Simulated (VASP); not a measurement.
Input of a VASP 6.6.1 run:

File INCAR:

```
SYSTEM = AlP
PREC     = Accurate       ! precision mode
ENCUT    = 520            ! plane-wave cutoff, eV
EDIFF    = 1E-6           ! SCF threshold, eV
ISMEAR   = 0              ! smearing method
SIGMA    = 0.05           ! smearing width, eV
LREAL    = .FALSE.        ! projectors in reciprocal space
LASPH    = .TRUE.         ! aspherical terms in the spheres
NELM     = 80             ! most SCF steps
ALGO     = Normal         ! electronic algorithm
ISIF     = 2              ! what is computed and relaxed
LWAVE    = .FALSE.        ! write WAVECAR
LCHARG   = .TRUE.         ! write CHGCAR
GGA      = CA             ! functional
LELF     = .TRUE.         ! ELF
LVHAR    = .TRUE.       
NBANDS   = 16             ! bands
```

File KPOINTS:

```
Automatic mesh
0
G
  9 9 4
  0 0 0
```

File POSCAR:

```
AlP
1.0
    3.9793872726      0.0000000000      0.0000000000
   -1.9896936363      3.4462504695      0.0000000000
    0.0000000000      0.0000000000      6.2463215028
Al P
2 2
Direct
    0.3333333333      0.6666666667      0.0000690000
    0.6666666667      0.3333333333      0.5000690000
    0.3333333333      0.6666666667      0.3749310000
    0.6666666667      0.3333333333      0.8749310000
```

Potentials or basis: VASP PAW LDA potentials, release 64 (Al, P).

Command:

```console
$ cat potpaw_LDA.64/Al/POTCAR potpaw_LDA.64/P/POTCAR > POTCAR
$ mpirun -np 1 vasp_std > vasp.out
```

(1) What does it give for the largest force?

(2) Predict the band gap on the k mesh.

## Answers

(1) 0.384 eV/Å.

(2) 1.73 eV, indirect (least direct gap 1.76 eV).

Caveat: an odd mesh through Γ misses points on the zone boundary, where band edges often lie.

The LDA single point behind this (4 atoms in its input) took 48 s of wall time on one MPI rank of AMD EPYC 7R43 (Zen 3). The host was shared, so the time is rough.
